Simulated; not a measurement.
Write the native input for the program that does the following.

- Task: projected density of states
- Functional: LDA
- Potentials or basis: built-in PAW
- Cutoff: 420 eV (not typed: the program's choice for these potentials)
- k mesh: 10 × 10 × 9
- Occupations: fermi-dirac, width 0.05 eV
- Spin: no spin polarisation
- Hubbard terms: W d U = 2 eV
- Hubbard projectors: ortho-atomic (the default)
- Double counting: fll (the default)

The system is B2W.

```
CELL_PARAMETERS angstrom
3.02000 0.00000 0.00000
-1.51000 2.61540 0.00000
0.00000 0.00000 3.05000
ATOMIC_POSITIONS crystal
W 0.00000 0.00000 0.00000
B 0.66667 0.33333 0.50000
B 0.33333 0.66667 0.50000
```

One way to write it, as run:

input.yaml

```yaml
crystal:
  lattice:
    - [3.02, 0.0, 0.0]
    - [-1.51, 2.6153967194, 0.0]
    - [0.0, 0.0, 3.05]
  atoms:
    - { symbol: W, position: [0.0, 0.0, 0.0] }
    - { symbol: B, position: [0.6666666667, 0.3333333333, 0.5] }
    - { symbol: B, position: [0.3333333333, 0.6666666667, 0.5] }
hamiltonian:
  xc: lda
  pseudopotentials: { kind: paw }
  hubbard: { sites: [{ species: W, l: d, u_eff: 2.0 }] }
kpoints:
  mp_grid: { grid: [10, 10, 9] }
scf:
  occupations: { method: fermi_dirac, width: 0.05 }
  n_extra_bands: 7
output:
  forces: true
  stress: true
  eigenvalues: true
  dos: { projected: true, de: 0.05, nscf_kmesh: { grid: [15, 15, 14] } }
  write_density: true
  write_potential: true
  elf: true
  volumetric_format: npy
```

Potentials or basis: built-in PAW.

The run is started by

```bash
$ dft run input.yaml --threads 2 --pin off --max-ram 5632MiB --backend cpu --events-out ev --progress --plain --runs-dir out
```

Results of the run:

The pressure is 22.3 GPa, the band gap on the k mesh is none (metal or under the smearing width) and the density of states at the Fermi level is 1.11 states/eV per cell.

Caveat: U without spin polarisation on a metal has little footing; the PAW data sets come from PBE, with cores solved anew for the run's functional, which leaves a small shift of forces and pressure; the U is typed as a test and isn't derived for this compound; the density of states is complete only up to the lowest level of the last band computed.

Run time: 4.1 s on 2 threads of Arm Neoverse V2 (shared host), peak memory 0.35 GiB.
